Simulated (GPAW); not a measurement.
CaZn:

```xyz
2
Lattice="3.9182 0.0000 0.0000 -1.9591 3.3932 0.0000 0.0000 0.0000 4.3306" Properties=species:S:1:pos:R:3 pbc="T T T"
Zn    1.9591    1.1311    2.1653
Ca    0.0000    0.0000    0.0000
```

The cell comes from a database or a generator and needn't be the stable form of this composition.

Base run:

- Program: GPAW 26.7.0
- Functional: RPBE
- Potentials or basis: the program's PAW data sets (release 1.2.1) made for this functional
- Cutoff: 600 eV
- Basis: pw
- k mesh: 8 × 8 × 6
- Occupations: gaussian, width 0.05 eV
- Spin: no spin polarisation

Its results: band gap on the k mesh none (metal or under the smearing width); pressure 1.3 GPa.

Q: The run is repeated on the same cell with these changes: functional from RPBE to PBE; potentials or basis from the program's PAW data sets (release 1.2.1) made for this functional to GPAW PAW data sets (gpaw-data 1.2.1). What comes out?

A: Band gap on the k mesh none (metal or under the smearing width); pressure -0.2 GPa.

Wall times with 2 atoms in the input: PBE single point, 22 s; RPBE single point, 23 s. They ran on one thread of Arm Neoverse V2. The times give a sense of scale, and aren't a controlled comparison. The hosts were shared with other jobs, which can slow a run.
